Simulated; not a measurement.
# SnS (Pnma): a series of runs

The runs below take SnS through single point, equation of state, band structure, with SVWN5, PBE.

Everything below comes from runs of the program. Logs are shortened: lines on timing, memory, paths and dates and some standing lists are left out, and cuts for length are marked.

**Experimental background.**

From “Linear dichroism of the optical properties of SnS and SnSe van der Waals crystals”, 2024, arxiv:2409.17412, for a bulk crystal of SnS at 20 K: band gap 1.16 eV (indirect).

The runs below are set against these values where they give the same quantity.

## 1. The structure

It takes space group Pnma (No. 62, orthorhombic). The conventional cell has a = 11.200 Å, b = 3.987 Å, c = 4.334 Å, α = 90.00°, β = 90.00°, γ = 90.00°. Sn (site symmetry m) has 3 S at 2.63 to 2.67 Å as nearest neighbours. S (site symmetry m) has 3 Sn at 2.63 to 2.67 Å as nearest neighbours.

## 2. Single point, SVWN5, 22.74 Å³/atom (volume scaled by 0.94)

input.yaml reads:

```yaml
crystal:
  lattice:
    - [10.9713644176, 0.0, 0.0]
    - [0.0, 3.9056098154, 0.0]
    - [0.0, 0.0, 4.2455261952]
  atoms:
    - { symbol: Sn, position: [0.8806, 0.75, 0.8802] }
    - { symbol: Sn, position: [0.6194, 0.25, 0.3802] }
    - { symbol: Sn, position: [0.3806, 0.75, 0.6198] }
    - { symbol: Sn, position: [0.1194, 0.25, 0.1198] }
    - { symbol: S, position: [0.1492, 0.75, 0.5207] }
    - { symbol: S, position: [0.3508, 0.25, 0.0207] }
    - { symbol: S, position: [0.6492, 0.75, 0.9793] }
    - { symbol: S, position: [0.8508, 0.25, 0.4793] }
hamiltonian:
  xc: { exchange: slater, correlation: vwn5 }
  pseudopotentials: { kind: paw }
kpoints:
  mp_grid: { grid: [3, 7, 6] }
scf:
  occupations: { method: fermi_dirac, width: 0.05 }
output:
  forces: true
  stress: true
  eigenvalues: true
  write_density: true
  write_potential: true
  elf: true
  volumetric_format: npy
```

Potentials or basis: built-in PAW.

Command:

```sh
> dft run input.yaml --threads 2 --pin off --max-ram 5120MiB --backend cpu --events-out ev --progress --plain --runs-dir out
```

The program printed:

```text
Warning: RAYON_NUM_THREADS=2 ignored (pool sized by the plan → 2); use --threads N
Engine: dft, aarch64-unknown-linux-gnu
Pseudopotentials: kind: paw
Pseudopotential: Sn, paw, valence charge 14, recommended cutoff 420 eV (normal), Sn.paw
Pseudopotential: S, paw, valence charge 6, recommended cutoff 420 eV (normal), S.paw
Functional definition: unnamed
  exchange = slater_x
  correlation = vwn5_c
Crystal: 8 atoms, lattice volume = 181.920 Å³
Basis set: ecut = 420 eV, 3563 PW (Γ)
Bands: 48, of which v1, the nominal top of the filled ones, is band 40 counted from 1 (39 counted from 0)
Symmetry: 8 space group operations
Space group: Pnma (ITA 62), of the structure as read, at distance tolerance 5.7e-5 Å
k-points: 32 of 126
Non-local potential: Sn, projectors of the file, l = 0: 2, l = 1: 2, l = 2: 2, l = 3: 2
Non-local potential: S, projectors of the file, l = 0: 2, l = 1: 2, l = 2: 2
PAW form: soft (Blöchl's): semilocal exchange-correlation on the pseudo side does not see the compensation charge
PAW frozen core: Sn, regenerated for the run's functional, and the local potential with it (the file was generated under x = pbe(κ = 0.804, μ = 0.2195149727645171), c = pbe(β = 0.06672455060314922))
PAW frozen core: S, regenerated for the run's functional, and the local potential with it (the file was generated under x = pbe(κ = 0.804, μ = 0.2195149727645171), c = pbe(β = 0.06672455060314922))
PAW one-centre angular grid: Sn, 590 points (default); XC on 64 Gauss nodes
PAW one-centre angular grid: S, 110 points (default); XC on 64 Gauss nodes
Initial density: superposition of atomic densities (neutral atoms: chi_scale 0, normalization atom), corrected by the library's trained network
Initial wavefunctions: pseudopotential atomic-orbital guess
Functional: x = slater, c = vwn5
SCF iter   1: F=—  HF=-27002.948891 eV  |F-HF|=—  |Δ(HF+E_count)|=         —  Δρ=7.29e-3  dr2=1.08e-1  ethr=1.77e-3  ⟨swp⟩=7.5  Hψ=6762  notcnv=0  defer=3
preconditioner: auto → Resta (q_TF=auto, 2.379 Å⁻¹)  ε∞=3.3  [insulator: Δε(μ)=0.696 eV  Ē_g=16.277 eV  σ=0.050 eV  W_gap=1.00  n_scr=48 (ndim 8)  ℏωp=24.6 eV  f_vac=0.000  D(μ)=0.00/eV (n_scr^D=0)  ε∞_Penn≈3.3]
SCF iter   2: F=—  HF=-27002.915276 eV  |F-HF|=—  |Δ(HF+E_count)|=   3.36e-2  Δρ=3.07e-3  dr2=1.11e-2  ethr=1.35e-4  ⟨swp⟩=2.7  Hψ=2485  notcnv=0  defer=58
SCF iter   3: F=—  HF=-27002.911330 eV  |F-HF|=—  |Δ(HF+E_count)|=   3.95e-3  Δρ=7.97e-4  dr2=9.71e-4  ethr=1.39e-5  ⟨swp⟩=2.7  Hψ=2824  notcnv=0  defer=58
SCF iter   4: F=—  HF=-27002.911039 eV  |F-HF|=—  |Δ(HF+E_count)|=   2.91e-4  Δρ=1.81e-4  dr2=4.17e-5  ethr=1.21e-6  ⟨swp⟩=2.0  Hψ=1986  notcnv=0  defer=58
SCF iter   5: F=—  HF=-27002.911031 eV  |F-HF|=—  |Δ(HF+E_count)|=   8.02e-6  Δρ=3.35e-5  dr2=1.72e-6  ethr=5.22e-8  ⟨swp⟩=2.4  Hψ=2742  notcnv=0  defer=58
SCF iter   6: F=-27002.911031 eV  HF=-27002.911031 eV  |F-HF|=3.10e-8  |Δ(HF+E_count)|=   5.32e-8  Δρ=5.81e-6  dr2=5.50e-8  ethr=1.25e-10  ⟨swp⟩=13.3  Hψ=12347  notcnv=0
SCF 1 converged in 6 iterations: F = -27002.911031 eV  dr2 = 5.50e-8
SCF converged after 6 iterations
Free energy (F): -27002.911031 eV
Harris-Foulkes:  -27002.911031 eV  (|F-HF|=3.10e-8)
Internal energy: -27002.911001 eV  (E = F + TS)
E sigma→0 (E₀):  -27002.911016 eV
Entropy (-TS):   -0.000030 eV (-0.004 meV/atom)
Fermi energy:    9.287604 eV
--- Per-component energies (eV) ---
  E_band       = -363.039223
  E_kinetic    = 1180.978719
  E_local      = -4136.466186  (includes V_loc(G=0)·N_el)
  E_nonlocal   = 5.973330
  E_hartree    = 2382.844666
  E_xc         = -1907.044344
  E_vxc        = -751.378842  (∫ρ·V_xc dr)
  E_paw        = -18247.763200  (= ΣΔE_a)
  E_vpaw       = -1427.830716  (= ΣTr[D̂ρ^β])
  E_aug_tail   = 0.000004  (compensation charges beyond the density's cutoff)
  E_ewald      = -6283.746367
  E_core_change = 2.312377  (= ΣΔE_core)
  E_smearing   = -0.000030  (= −TS)
  E_closure    = -0.000000  (closes the sum)
  Σ components = -27002.911031   (vs F -27002.911031, Δ=0.00e0)
--- Forces (eV/Å), atoms counted from 1 ---
  atom   1  Sn     0.30066068     0.00000000     0.18540629
  atom   2  Sn    -0.30066068     0.00000000     0.18540629
  atom   3  Sn     0.30066068    -0.00000000    -0.18540629
  atom   4  Sn    -0.30066068    -0.00000000    -0.18540629
  atom   5  S     -0.22744046     0.00000000     0.17660974
  atom   6  S      0.22744046     0.00000000     0.17660974
  atom   7  S     -0.22744046    -0.00000000    -0.17660974
  atom   8  S      0.22744046    -0.00000000    -0.17660974
  max |Σ_I F_I| component: 2.78e-17 eV/Å
--- Stress (GPa, compression-positive) ---
        1.779208       0.000000      -0.000000
        0.000000       1.571230      -0.000000
       -0.000000      -0.000000       1.130878
  P = ⅓ Tr σ = 1.4938 GPa (14.938 kbar)
--- Band table (eV; the first three rows and the last of 32) ---
  k-point 0: bands = ["-12.3655", "-12.3334", "-12.3302", "-12.3118", "-12.3111", "-12.3065", "-12.3059", "-12.3036", "-12.3017", "-12.2960", "-12.2951", "-12.2822", "-12.2794", "-12.2779", "-12.2461", "-12.2456", "-12.2288", "-12.2277", "-12.2261", "-12.2090", "-5.4324", "-5.0619", "-3.9849", "-3.3653", "1.3661", "2.4528", "2.9711", "4.0962", "4.1507", "4.9252", "5.0512", "5.1102", "5.4625", "5.4849", "6.2636", "6.5788", "6.8350", "7.6534", "8.0352", "8.3339", "9.6351", "11.5819", "11.6630", "11.9261", "12.1884", "12.6520", "12.9248", "13.9795"]
  k-point 1: bands = ["-12.3620", "-12.3322", "-12.3313", "-12.3136", "-12.3122", "-12.3088", "-12.3069", "-12.3016", "-12.3000", "-12.2952", "-12.2909", "-12.2824", "-12.2799", "-12.2744", "-12.2481", "-12.2424", "-12.2304", "-12.2299", "-12.2247", "-12.2101", "-5.2858", "-4.9247", "-3.9652", "-3.4136", "0.8881", "2.1438", "2.7185", "3.2280", "3.7621", "5.1573", "5.2303", "5.6442", "5.7207", "6.2821", "6.3581", "6.8741", "7.0188", "7.6881", "8.2254", "8.3358", "9.8135", "10.9445", "11.7753", "11.9029", "11.9390", "11.9487", "13.2606", "13.2616"]
  k-point 2: bands = ["-12.3531", "-12.3352", "-12.3282", "-12.3180", "-12.3158", "-12.3156", "-12.3084", "-12.3036", "-12.2917", "-12.2910", "-12.2838", "-12.2803", "-12.2801", "-12.2702", "-12.2475", "-12.2383", "-12.2364", "-12.2323", "-12.2212", "-12.2130", "-4.8847", "-4.5477", "-4.0282", "-3.6241", "0.3203", "1.3841", "1.7408", "2.5910", "3.9008", "5.4237", "5.7111", "6.0659", "6.4887", "6.5186", "6.6809", "6.8581", "7.3424", "8.2965", "8.3935", "8.8095", "10.0076", "10.5743", "10.6510", "11.0107", "11.4447", "11.8989", "11.9371", "12.5032"]
  k-point 31: bands = ["-12.3591", "-12.3591", "-12.3506", "-12.3506", "-12.3060", "-12.3060", "-12.2982", "-12.2982", "-12.2881", "-12.2881", "-12.2828", "-12.2828", "-12.2541", "-12.2541", "-12.2487", "-12.2487", "-12.2251", "-12.2251", "-12.2158", "-12.2158", "-3.6955", "-3.6955", "-3.6062", "-3.6062", "1.5233", "1.5233", "1.8898", "1.8898", "3.5605", "3.5605", "4.0336", "4.0336", "4.6422", "4.6422", "5.1465", "5.1465", "6.7585", "6.7585", "7.3202", "7.3202", "11.2802", "11.2802", "11.8562", "11.8562", "13.3304", "13.3304", "13.5495", "13.5495"]
```

It took 14 s on 2 threads of Arm Neoverse V1, shared host; peak memory 0.53 GiB.

What came out:

```yaml
Free_energy: -27002.9110 eV
Pressure: 1.5 GPa
Largest_force: 0.353 eV/Å
Band_gap_on_the_k_mesh: 0.74 eV, indirect (least direct gap 0.82 eV)
```

Caveat: odd divisions of the mesh miss points on the zone boundary, where band edges often lie, so the gap on the mesh can be too wide; spin-orbit coupling is left out, which moves the levels of the heavy elements; the PAW data sets come from PBE, with cores solved anew for the run's functional, which leaves a small shift of forces and pressure.

## 3. Single point, SVWN5, 23.22 Å³/atom (volume scaled by 0.96)

Edit input.yaml of step 2 so:

```diff
@@ -2,5 +2,5 @@
   lattice:
-    - [10.9713644176, 0.0, 0.0]
-    - [0.0, 3.9056098154, 0.0]
-    - [0.0, 0.0, 4.2455261952]
+    - [11.048630093, 0.0, 0.0]
+    - [0.0, 3.9331150161, 0.0]
+    - [0.0, 0.0, 4.2754252521]
   atoms:
@@ -25,5 +25 @@
   eigenvalues: true
-  write_density: true
-  write_potential: true
-  elf: true
-  volumetric_format: npy
```

Potentials or basis: built-in PAW.

Command:

```sh
> dft run input.yaml --threads 2 --pin off --max-ram 5120MiB --backend cpu --events-out ev --progress --plain --runs-dir out
```

Run time: 11 s. Hardware: 2 threads of Arm Neoverse V1, shared host; peak memory 0.53 GiB.

Results (log left out):

* Free energy: -27002.9293 eV
* Pressure: 0.0 GPa
* Largest force: 0.203 eV/Å
* Band gap on the k mesh: 0.82 eV, indirect (least direct gap 0.88 eV)

Caveat: odd divisions of the mesh miss points on the zone boundary, where band edges often lie, so the gap on the mesh can be too wide; spin-orbit coupling is left out, which moves the levels of the heavy elements; the PAW data sets come from PBE, with cores solved anew for the run's functional, which leaves a small shift of forces and pressure.

## 4. Single point, SVWN5, 23.71 Å³/atom (volume scaled by 0.98)

Edit input.yaml of step 3 so:

```diff
@@ -2,5 +2,5 @@
   lattice:
-    - [11.048630093, 0.0, 0.0]
-    - [0.0, 3.9331150161, 0.0]
-    - [0.0, 0.0, 4.2754252521]
+    - [11.1248299498, 0.0, 0.0]
+    - [0.0, 3.9602408045, 0.0]
+    - [0.0, 0.0, 4.3049118752]
   atoms:
```

Command:

```sh
> dft run input.yaml --threads 2 --pin off --max-ram 5120MiB --backend cpu --events-out ev --progress --plain --runs-dir out
```

Run time: 12 s. Hardware: 2 threads of Arm Neoverse V1, shared host; peak memory 0.53 GiB.

It converged, with:

- Free energy: -27002.9144 eV
- Pressure: -1.3 GPa
- Largest force: 0.086 eV/Å
- Band gap on the k mesh: 0.88 eV, indirect (least direct gap 0.93 eV)

Caveat: odd divisions of the mesh miss points on the zone boundary, where band edges often lie, so the gap on the mesh can be too wide; spin-orbit coupling is left out, which moves the levels of the heavy elements; the PAW data sets come from PBE, with cores solved anew for the run's functional, which leaves a small shift of forces and pressure.

## 5. Single point, SVWN5, 24.19 Å³/atom

Edit input.yaml of step 4 so:

```diff
@@ -2,5 +2,5 @@
   lattice:
-    - [11.1248299498, 0.0, 0.0]
-    - [0.0, 3.9602408045, 0.0]
-    - [0.0, 0.0, 4.3049118752]
+    - [11.2, 0.0, 0.0]
+    - [0.0, 3.987, 0.0]
+    - [0.0, 0.0, 4.334]
   atoms:
```

Command:

```sh
> dft run input.yaml --threads 2 --pin off --max-ram 5120MiB --backend cpu --events-out ev --progress --plain --runs-dir out
```

Wall time 11 s (2 threads of Arm Neoverse V1, shared host); peak memory 0.54 GiB.

Results (log left out):

| Quantity | Value |
| --- | --- |
| Free energy | -27002.8698 eV |
| Pressure | -2.4 GPa |
| Largest force | 0.071 eV/Å |
| Band gap on the k mesh | 0.93 eV, indirect (least direct gap 0.98 eV) |

Caveat: odd divisions of the mesh miss points on the zone boundary, where band edges often lie, so the gap on the mesh can be too wide; spin-orbit coupling is left out, which moves the levels of the heavy elements; the PAW data sets come from PBE, with cores solved anew for the run's functional, which leaves a small shift of forces and pressure.

## 6. Single point, SVWN5, 24.68 Å³/atom (volume scaled by 1.02)

Edit input.yaml of step 5 so:

```diff
@@ -2,5 +2,5 @@
   lattice:
-    - [11.2, 0.0, 0.0]
-    - [0.0, 3.987, 0.0]
-    - [0.0, 0.0, 4.334]
+    - [11.2741743471, 0.0, 0.0]
+    - [0.0, 4.013404743, 0.0]
+    - [0.0, 0.0, 4.3627028232]
   atoms:
```

Potentials or basis: built-in PAW.

Command:

```sh
> dft run input.yaml --threads 2 --pin off --max-ram 5120MiB --backend cpu --events-out ev --progress --plain --runs-dir out
```

Run time: 13 s. Hardware: 2 threads of Arm Neoverse V1, shared host; peak memory 0.55 GiB.

The run converged. Its results:

```
Free energy            : -27002.7986 eV
Pressure               : -3.5 GPa
Largest force          : 0.194 eV/Å
Band gap on the k mesh : 0.98 eV, indirect (least direct gap 1.02 eV)
```

Caveat: odd divisions of the mesh miss points on the zone boundary, where band edges often lie, so the gap on the mesh can be too wide; spin-orbit coupling is left out, which moves the levels of the heavy elements; the PAW data sets come from PBE, with cores solved anew for the run's functional, which leaves a small shift of forces and pressure.

## 7. Single point, SVWN5, 25.16 Å³/atom (volume scaled by 1.04)

Edit input.yaml of step 6 so:

```diff
@@ -2,5 +2,5 @@
   lattice:
-    - [11.2741743471, 0.0, 0.0]
-    - [0.0, 4.013404743, 0.0]
-    - [0.0, 0.0, 4.3627028232]
+    - [11.3473853228, 0.0, 0.0]
+    - [0.0, 4.039466543, 0.0]
+    - [0.0, 0.0, 4.3910328562]
   atoms:
@@ -25 +25,5 @@
   eigenvalues: true
+  write_density: true
+  write_potential: true
+  elf: true
+  volumetric_format: npy
```

Command:

```sh
> dft run input.yaml --threads 2 --pin off --max-ram 5120MiB --backend cpu --events-out ev --progress --plain --runs-dir out
```

Wall time 18 s (2 threads of Arm Neoverse V1, shared host); peak memory 0.56 GiB.

The run converged. Its results:

| Quantity | Value |
| --- | --- |
| Free energy | -27002.7036 eV |
| Pressure | -4.4 GPa |
| Largest force | 0.311 eV/Å |
| Band gap on the k mesh | 1.01 eV, indirect (least direct gap 1.07 eV) |

Caveat: odd divisions of the mesh miss points on the zone boundary, where band edges often lie, so the gap on the mesh can be too wide; spin-orbit coupling is left out, which moves the levels of the heavy elements; the PAW data sets come from PBE, with cores solved anew for the run's functional, which leaves a small shift of forces and pressure.

## 8. Single point, SVWN5, 25.64 Å³/atom (volume scaled by 1.06)

Edit input.yaml of step 7 so:

```diff
@@ -2,5 +2,5 @@
   lattice:
-    - [11.3473853228, 0.0, 0.0]
-    - [0.0, 4.039466543, 0.0]
-    - [0.0, 0.0, 4.3910328562]
+    - [11.4196636111, 0.0, 0.0]
+    - [0.0, 4.065196323, 0.0]
+    - [0.0, 0.0, 4.4190019724]
   atoms:
```

Command:

```sh
> dft run input.yaml --threads 2 --pin off --max-ram 5120MiB --backend cpu --events-out ev --progress --plain --runs-dir out
```

It took 18 s on 2 threads of Arm Neoverse V1, shared host; peak memory 0.56 GiB.

Results (log left out):

```
Free energy            : -27002.5872 eV
Pressure               : -5.2 GPa
Largest force          : 0.420 eV/Å
Band gap on the k mesh : 1.03 eV, indirect (least direct gap 1.11 eV)
```

Caveat: odd divisions of the mesh miss points on the zone boundary, where band edges often lie, so the gap on the mesh can be too wide; spin-orbit coupling is left out, which moves the levels of the heavy elements; the PAW data sets come from PBE, with cores solved anew for the run's functional, which leaves a small shift of forces and pressure.

## 9. Equation of state, SVWN5

Potentials or basis: built-in PAW.

This step only gathers the single runs of the series.

Results:

| Property | Result |
| --- | --- |
| Equilibrium volume | 23.24 Å³/atom |
| Bulk modulus at fixed shape and positions | 66 GPa |
| Pressure derivative of the bulk modulus | 4.3 |

Energy against volume, from the lowest point:
```tsv
volume (Å³/atom)	energy (meV/atom)
22.740	2.28
23.224	0.00
23.708	1.86
24.192	7.43
24.675	16.33
25.159	28.21
25.643	42.76
```

Caveat: the cell was scaled at fixed shape and fractional positions, which overstates the stiffness of a crystal with free parameters, most of all of layers and chains.

## 10. Band structure, PBE

input.yaml reads:

```yaml
crystal:
  lattice:
    - [11.2, 0.0, 0.0]
    - [0.0, 3.987, 0.0]
    - [0.0, 0.0, 4.334]
  atoms:
    - { symbol: Sn, position: [0.8806, 0.75, 0.8802] }
    - { symbol: Sn, position: [0.6194, 0.25, 0.3802] }
    - { symbol: Sn, position: [0.3806, 0.75, 0.6198] }
    - { symbol: Sn, position: [0.1194, 0.25, 0.1198] }
    - { symbol: S, position: [0.1492, 0.75, 0.5207] }
    - { symbol: S, position: [0.3508, 0.25, 0.0207] }
    - { symbol: S, position: [0.6492, 0.75, 0.9793] }
    - { symbol: S, position: [0.8508, 0.25, 0.4793] }
hamiltonian:
  xc: pbe
  pseudopotentials: { kind: nc, source: spms }
kpoints:
  mp_grid: { grid: [3, 7, 6] }
  band_path:
    path:
      - [[0.0, 0.0, 0.0], [0.0, 0.5, 0.0], [0.0, 0.5, 0.5], [0.0, 0.0, 0.5], [0.0, 0.0, 0.0], [0.5, 0.0, 0.0], [0.5, 0.5, 0.0], [0.5, 0.5, 0.5], [0.5, 0.0, 0.5], [0.5, 0.0, 0.0]]
      - [[0.0, 0.0, 0.5], [0.5, 0.0, 0.5]]
      - [[0.5, 0.5, 0.0], [0.0, 0.5, 0.0]]
      - [[0.0, 0.5, 0.5], [0.5, 0.5, 0.5]]
    npoints: 10
scf:
  occupations: { method: fermi_dirac, width: 0.05 }
  n_extra_bands: 20
output:
  forces: true
  stress: true
  eigenvalues: true
  fatbands: false
```

Potentials or basis: SPMS NC.

Command:

```sh
> dft run input.yaml --threads 2 --pin off --max-ram 5120MiB --backend cpu --events-out ev --progress --plain --runs-dir out
```

Run time: 46 s. Hardware: 2 threads of Arm Neoverse V1, shared host; peak memory 1.1 GiB.

Results (log left out):

| Property | Result |
| --- | --- |
| Free energy | -8883.0202 eV |
| Pressure | 2.4 GPa |
| Largest force | 0.150 eV/Å |
| Band gap on the k mesh | 0.94 eV, indirect (least direct gap 1.01 eV) |
| Band gap along the path | 0.80 eV, indirect (least direct gap 0.92 eV) |

Forces in eV/Å, atoms in the order of the input:
```
Sn   0.124  0.000  0.078
Sn  -0.124  0.000  0.078
Sn   0.124  0.000 -0.078
Sn  -0.124  0.000 -0.078
S   -0.125  0.000  0.083
S    0.125  0.000  0.083
S   -0.125  0.000 -0.083
S    0.125  0.000 -0.083
```

Stress tensor (GPa, compression positive):
```
2.63 0.00 0.00
0.00 2.44 0.00
0.00 0.00 2.20
```

Levels at the corners of the path, in eV from the valence-band top:
```tsv
point	band 38	band 39	band 40	band 41	band 42	band 43
Γ	-1.21	-0.81	-0.55	0.91	2.93	2.98
X	-1.04	-0.95	-0.95	1.25	1.25	1.64
S	-2.42	-1.48	-1.48	2.78	2.78	2.96
Y	-0.99	-0.11	-0.11	1.49	1.49	1.96
Γ	-1.21	-0.81	-0.55	0.91	2.93	2.98
Z	-2.14	-0.64	-0.64	2.64	2.64	2.70
U	-1.10	-1.10	-1.10	1.62	1.62	1.62
R	-1.67	-1.67	-1.67	2.62	2.62	2.62
T	-0.79	-0.07	-0.07	1.44	1.44	1.93
Z	-2.14	-0.64	-0.64	2.64	2.64	2.70
Y	-0.99	-0.11	-0.11	1.49	1.49	1.96
T	-0.79	-0.07	-0.07	1.44	1.44	1.93
U	-1.10	-1.10	-1.10	1.62	1.62	1.62
X	-1.04	-0.95	-0.95	1.25	1.25	1.64
S	-2.42	-1.48	-1.48	2.78	2.78	2.96
R	-1.67	-1.67	-1.67	2.62	2.62	2.62
```

Caveat: the k mesh misses the band edges, so the gap on the mesh is wider than the one along the path; spin-orbit coupling is left out, which moves the levels of the heavy elements.

## 11. How close it comes

Step 10. Against the measured gap of SnS, 1.16 eV (indirect; 20 K; “Linear dichroism of the optical properties of SnS and SnSe van der Waals crystals”, 2024, arxiv:2409.17412), the calculated 0.80 eV is off by -0.36 eV. 2 values of this kind are on record (1.09 to 1.16 eV); this one was drawn at random. Spin-orbit coupling on Sn is left out. The value is that of PBE, without temperature or zero-point motion. Semilocal functionals fall short of measured gaps as a rule.
